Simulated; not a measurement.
## Electric field gradients in Ca$_{3}$PN

```xyz
5
Lattice="4.7300 0.0000 0.0000 0.0000 4.7300 0.0000 0.0000 0.0000 4.7300" Properties=species:S:1:pos:R:3 pbc="T T T"
Ca    0.0000    2.3650    2.3650
Ca    2.3650    0.0000    2.3650
Ca    2.3650    2.3650    0.0000
P     0.0000    0.0000    0.0000
N     2.3650    2.3650    2.3650
```

Atom numbers follow the list: Ca1, Ca2, Ca3, P4, N5.

The conventional cell has a = 4.730 Å, b = 4.730 Å, c = 4.730 Å, α = 90.00°, β = 90.00°, γ = 90.00°. Around Ca (atom 1) lie 2 N at 2.37 Å. Around P (atom 4) lie 12 Ca at 3.34 Å. N (atom 5) is surrounded by 6 Ca at 2.37 Å.

The cell is COD entry 1527232, as deposited and not checked against the literature; nothing was relaxed.

Levels of theory: DFT, PBE, all-electron PAW with datasets made for the crystal, scalar-relativistic; DFT, PBE, PAW with the program's default frozen-core files, scalar-relativistic.

For the crystal-made all-electron datasets (AE datasets): a Γ-centred 4×4×4 k mesh, Fermi–Dirac smearing of 0.01 eV, cutoff 280 eV (chosen by the program for this cell), no spin polarisation. PAW takes a cutoff of 420 eV at this cell. The runs share mesh, smearing and spin set-up.

Vzz is the principal value of largest size of the traceless field-gradient tensor, in 10²¹ V/m², and η = (Vxx − Vyy)/Vzz with |Vzz| ≥ |Vyy| ≥ |Vxx|.

```csv
site,site symmetry,"Vzz (η), AE datasets","Vzz (η), PAW"
Ca1,4/mm.m,-10.61 (η = 0.00),-10.64 (η = 0.00)
P4,m-3m,0 (under 0.004),0 (under 0.004)
N5,m-3m,0 (under 0.004),0 (under 0.004)
```

(1) Taking Q(Ca-43) = -0.0408 b, what quadrupole coupling constant follows at Ca1 from AE datasets?

Answers

(1) Cq = eQVzz/h = 24.180 MHz × -0.0408 × (-10.61) = 10.5 MHz.

Of two timed runs behind this (inputs of 5 atoms), the shorter took 11 s of wall time and the longer 13 s, on 2 threads (processor not recorded). The program was a development build.
